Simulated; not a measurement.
## As on a Ti site in BaTiO3, calculated

Computed with a plane-wave PAW code (scalar-relativistic, PAW set soft_2): PBEsol, collinear spin, 420 eV cutoff, k-mesh 2×2×2 shifted by half a step.

The relaxed host crystal (Kohn–Sham gap 2.14 eV):

```xyz
5
Lattice="3.9499 0.0000 0.0000 0.0000 2.8285 2.8387 0.0000 -2.8285 2.8387" Properties=species:S:1:pos:R:3 pbc="T T T"
Ba    0.0000    0.0000    0.0206
Ti    1.9750    0.0000    2.9322
O     1.9750    1.3892    4.1779
O     1.9750   -1.3892    4.1779
O     0.0000    0.0000    2.7705
```

Supercell of 30 atoms, rows of the matrix [[1,-1,-1],[-1,-1,-1],[0,1,-2]] times the cell vectors; As on a Ti site at (0.500, 0.516, 0.516) in fractions of the cell above. Atoms are relaxed at the host's cell. The cell loses 1 of its 6 Ti, so this is a heavily doped crystal.

Distances from the As atom (Å), by shell of the perfect crystal:

| shell | perfect crystal | relaxed, charge 0 |
| --- | --- | --- |
| 2 O | 1.87 | 1.81 |
| 2 O | 1.98 | 1.98 |
| 2 O | 2.15 | 2.29 |

| charge | moment of the cell (μB) | moment on As (μB) | gap of the cell on the mesh (eV) | carriers |
| --- | --- | --- | --- | --- |
| 0 | 0.00 | 0.00 | 0.00 | level in the gap, partly filled |

On this mesh the host's own supercell has a gap of 2.32 eV.

At charge 0 a level in the gap is left partly filled; a distortion or another spin state could split it and lower the energy.

Formation energy of the neutral defect: 6.71 eV, taking atoms from and to the elements' standard states (no corrections for gases), so it belongs to those chemical potentials alone.

Relaxed cell at charge 0:

```
BaTiO3 As_Ti charge 0
1.0
     3.9499    0.0000   -5.6773
    -3.9499    0.0000   -5.6773
     0.0000    8.4854   -2.8387
Ba As Ti O
6 1 5 18
Direct
  0.3249 0.3324 0.6666
  0.1655 0.1667 0.3331
  0.9979 0.0006 0.0003
  0.8324 0.8249 0.6666
  0.6667 0.6655 0.3331
  0.5006 0.4979 0.0003
  0.8180 0.3180 0.6670
  0.6584 0.1584 0.3320
  0.4912 0.9912 0.9992
  0.3244 0.8244 0.6664
  0.1624 0.6624 0.3308
  0.9940 0.4940 0.0046
  0.6725 0.1725 0.8283
  0.5065 0.0065 0.4976
  0.3429 0.8429 0.1628
  0.1746 0.6746 0.8301
  0.0136 0.5136 0.4877
  0.8422 0.3422 0.1689
  0.7523 0.2523 0.5075
  0.5908 0.0908 0.1694
  0.4218 0.9218 0.8352
  0.2570 0.7570 0.5009
  0.0936 0.5936 0.1657
  0.9244 0.4244 0.8462
  0.5835 0.5836 0.6666
  0.4264 0.4235 0.3315
  0.2594 0.2552 0.0018
  0.0836 0.0835 0.6666
  0.9235 0.9264 0.3315
  0.7552 0.7594 0.0018
```

Caveats: bands were filled unevenly over the k points at some point of the run; a moment set at the start was lost; the odd electron ends without a moment, so a state with one unpaired electron may lie lower; semilocal functionals make gaps too small, which shifts levels too; small supercell, so energies and levels can be off by tenths of an eV; the atoms kept the symmetry of the start, so a distorted state could lie lower.

Replacing Ti with As accentuates the off-centre environment already present in the ferroelectric host: the short As–O pair contracts to 1.81 Å, the long pair stretches to 2.29 Å, and the middle pair stays at 1.98 Å. The long contacts are therefore weak at best.

Arsenic brings one valence electron more than Ti. The partly filled gap level suggests that this electron stays near the defect instead of entering the Ti 3d conduction band, probably in an antibonding As 4s–O 2p state. That would make the centre formally As(IV), an oxidation state that tends to give way to As(III) and As(V). Mixing of As 4s and 4p character, as in an incipient lone pair, could then reinforce the off-centring inherited from the host.

The formation energy of 6.71 eV largely reflects the cost of moving Ti from strong Ti–O bonding to the metal; oxidising conditions, which lower the Ti chemical potential, would favour substitution more. Without charged states, the neutral result doesn't establish whether As acts as a donor, an acceptor or both.

Run times: 5 of the runs behind this took 4.2 to 86 s of wall time each (median 21 s), on 8 threads of Arm Neoverse V1. Among them: PBEsol single point (30 atoms), 4.2 s; PBEsol cell relaxation (5 atoms), 21 s; PBEsol phonon run, 39 s; PBEsol relaxation (30 atoms), 86 s. Launch command: `dft run input.yaml --threads 8 --pin off --max-ram 16384MiB --backend cpu --events-out ev --progress --plain --runs-dir out`. The times give a sense of scale, and aren't a controlled comparison. The machines were shared with other jobs. The program was a development build.
